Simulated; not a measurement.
**YCu: pressure up to the limit of the methods**

Aim: compress YCu step by step, far beyond the usual range, and follow pressure and electronic structure. The runs shown use LAPW and crystal datasets. Companion runs by PAW are cited. Its runs: the reference run (LAPW); volume scaled by 1 (crystal datasets); volume scaled by 0.75 (LAPW); volume scaled by 0.55 (LAPW); volume scaled by 0.4 (LAPW and crystal datasets).

Program: an electronic-structure code. Level of theory: DFT PBE, with the methods named in each step. These are calculated values, not measurements.

### Step 1. The system as given

It takes space group Pm-3m (No. 221, cubic). The conventional cell has a = 3.458 Å, b = 3.458 Å, c = 3.458 Å, α = 90.00°, β = 90.00°, γ = 90.00°. Y (site symmetry m-3m) has 8 Cu at 2.99 Å as nearest neighbours. Around Cu (site symmetry m-3m) lie 8 Y at 2.99 Å.

Coordinates:

```
Y Cu
1.0
     3.45812    0.00000    0.00000
     0.00000    3.45812    0.00000
     0.00000    0.00000    3.45812
Y Cu
1 1
Direct
  0.00000 0.00000 0.00000
  0.50000 0.50000 0.50000
```

Whether this phase is the stable one at these pressures isn't tested.

Atoms are numbered in the order of the input: Y1, Cu2.

### Step 2. The reference volume, LAPW

The input, input.yaml:

```yaml
crystal:
  lattice:
    - [3.45811539, 0.0, 0.0]
    - [0.0, 3.45811539, 0.0]
    - [0.0, 0.0, 3.45811539]
  atoms:
    - { symbol: "Y", position: [0.0, 0.0, 0.0] }
    - { symbol: Cu, position: [0.5, 0.5, 0.5] }
kpoints:
  mp_grid: { grid: [10, 10, 10] }
  band_path:
    path:
      - [0.0, 0.0, 0.0]
      - [0.0, 0.5, 0.0]
      - [0.5, 0.5, 0.0]
      - [0.0, 0.0, 0.0]
      - [0.5, 0.5, 0.5]
      - [0.0, 0.5, 0.0]
      - [0.5, 0.5, 0.5]
      - [0.5, 0.5, 0.0]
    npoints: 14
scf:
  occupations: { method: fermi_dirac, width: 0.05 }
hamiltonian:
  xc: pbe
  pseudopotentials: { kind: all_electron, lapw: { basis_error: 0.001 } }
output:
  forces: true
  stress: true
  eigenvalues: true
  populations: true
```

Run with:

```sh
$ dft run input.yaml --threads 1 --pin off --max-ram 2048MiB --backend cpu --events-out ev --progress --plain --runs-dir out
```

### Step 3. Volume scaled by 1, crystal datasets

The input, input.yaml:

```yaml
crystal:
  lattice:
    - [3.45811539, 0.0, 0.0]
    - [0.0, 3.45811539, 0.0]
    - [0.0, 0.0, 3.45811539]
  atoms:
    - { symbol: "Y", position: [0.0, 0.0, 0.0] }
    - { symbol: Cu, position: [0.5, 0.5, 0.5] }
kpoints:
  mp_grid: { grid: [10, 10, 10] }
scf:
  occupations: { method: fermi_dirac, width: 0.05 }
hamiltonian:
  xc: pbe
  pseudopotentials: { kind: all_electron, datasets: crystal }
output:
  forces: true
  stress: true
  eigenvalues: true
  efg: { contact_densities: true }
```

### Step 4. Volume scaled by 0.75, LAPW

The input, input.yaml:

```yaml
crystal:
  lattice:
    - [3.1419063438, 0.0, 0.0]
    - [0.0, 3.1419063438, 0.0]
    - [0.0, 0.0, 3.1419063438]
  atoms:
    - { symbol: "Y", position: [0.0, 0.0, 0.0] }
    - { symbol: Cu, position: [0.5, 0.5, 0.5] }
kpoints:
  mp_grid: { grid: [10, 10, 10] }
  band_path:
    path:
      - [0.0, 0.0, 0.0]
      - [0.0, 0.5, 0.0]
      - [0.5, 0.5, 0.0]
      - [0.0, 0.0, 0.0]
      - [0.5, 0.5, 0.5]
      - [0.0, 0.5, 0.0]
      - [0.5, 0.5, 0.5]
      - [0.5, 0.5, 0.0]
    npoints: 6
scf:
  occupations: { method: fermi_dirac, width: 0.05 }
hamiltonian:
  xc: pbe
  pseudopotentials: { kind: all_electron, lapw: { basis_error: 0.001 } }
output:
  forces: true
  stress: true
  eigenvalues: true
  populations: true
```

### Step 5. Volume scaled by 0.55, LAPW

Edit input.yaml of step 4 so:

```diff
@@ -2,5 +2,5 @@
   lattice:
-    - [3.1419063438, 0.0, 0.0]
-    - [0.0, 3.1419063438, 0.0]
-    - [0.0, 0.0, 3.1419063438]
+    - [2.8333074952, 0.0, 0.0]
+    - [0.0, 2.8333074952, 0.0]
+    - [0.0, 0.0, 2.8333074952]
   atoms:
```

### Step 6. Volume scaled by 0.4, LAPW

Edit input.yaml of step 5 so:

```diff
@@ -2,5 +2,5 @@
   lattice:
-    - [2.8333074952, 0.0, 0.0]
-    - [0.0, 2.8333074952, 0.0]
-    - [0.0, 0.0, 2.8333074952]
+    - [2.5479612045, 0.0, 0.0]
+    - [0.0, 2.5479612045, 0.0]
+    - [0.0, 0.0, 2.5479612045]
   atoms:
```

### Step 7. Volume scaled by 0.4, crystal datasets

The input, input.yaml:

```yaml
crystal:
  lattice:
    - [2.5479612045, 0.0, 0.0]
    - [0.0, 2.5479612045, 0.0]
    - [0.0, 0.0, 2.5479612045]
  atoms:
    - { symbol: "Y", position: [0.0, 0.0, 0.0] }
    - { symbol: Cu, position: [0.5, 0.5, 0.5] }
kpoints:
  mp_grid: { grid: [10, 10, 10] }
scf:
  occupations: { method: fermi_dirac, width: 0.05 }
hamiltonian:
  xc: pbe
  pseudopotentials: { kind: all_electron, datasets: crystal }
output:
  forces: true
  stress: true
  eigenvalues: true
  efg: { contact_densities: true }
```

(Steps that only read results are left out.)

What does the calculation give? Wanted: LAPW pressure at 0.4 of the volume; PAW pressure at 0.4 of the volume; crystal datasets pressure at 0.4 of the volume; fitted bulk modulus at zero pressure.

**Answer**, as computed:

| quantity | value |
| --- | --- |
| LAPW pressure at 0.4 of the volume | 412.0 GPa |
| PAW pressure at 0.4 of the volume | 411.8 GPa |
| crystal datasets pressure at 0.4 of the volume | 412.0 GPa |
| fitted bulk modulus at zero pressure (LAPW) | 70 GPa |
| its pressure derivative | 3.91 |

**Reading.** By LAPW the pressure climbs to 412 GPa at 0.4 of the first volume. One third-order Birch-Murnaghan curve follows these points (B₀ = 70 GPa, B′ = 3.91, misfit at most 0.63 GPa). A fit over so wide a range leans to the high pressures, so B₀ can be off by several per cent. Where LAPW's pressure is over 3 GPa, PAW's departs from it by at most 0.1 %, at 0.75 of the volume. The ions are at rest, and the electrons smeared by 0.05 eV.

Run times: 14 timed runs behind this (inputs of 2 atoms) took 0.84 to 11 s of wall time each (median 1.7 s), on one thread of Intel Xeon 6975P-C (Granite Rapids). The hosts were shared, and the program was a development build.
